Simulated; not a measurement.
# GaAs: energy along a strain

GaAs, F-43m, a = 5.654 Å (as given, not relaxed at this level: 0.5 GPa). The program: r2SCAN, PAW, 500 eV, Γ-centred 8×8×8 mesh on 2 atoms, Gaussian smearing 0.05 eV; no spin polarisation. Cell vectors (Å): 0.000 2.827 2.827; 2.827 0.000 2.827; 2.827 2.827 0.000. The cell is strained by x per cent times the pattern (0 0 0 1 0 0) in the order xx yy zz yz xz xy (engineering shears), with fractional coordinates held. y is the free energy over the start, V0 = 22.590 Å³/atom. Symmetry makes y even in x. Points with a strain past 8.5 % were computed too (4) and aren't used here.

```
x (%) y (meV/atom)
-7.50         32.07
 0.00          0.00
 1.87          1.98
 3.75          7.98
 5.62             ?
```

Q: Fit y = c2 x² + c4 x⁴ to the other rows, get the stiffness along the pattern, and predict the missing energy.

A: Least squares on the rows shown. y = 0.56652 x² + 6.4196×10⁻⁵ x⁴. The clamped-ion stiffness p·C·p = 2 × 5.665 eV × 160.2 / 22.590 Å³ = 80 GPa, which is C44 in these axes (second derivative at the start, which stands under stress). At x = 5.62 the fit asked for gives 17.96 meV/atom. The run gave 17.96 meV/atom, the same to the digits shown.

Cost: 9 of the runs behind this (r2SCAN single point; inputs of 2 atoms) took 21 to 51 s of wall time each (median 35 s), on one thread of AMD EPYC (Zen 3) or Intel Xeon at 2.5 GHz (Skylake/Cascade Lake). The hosts were shared with other jobs. The program was a development build.
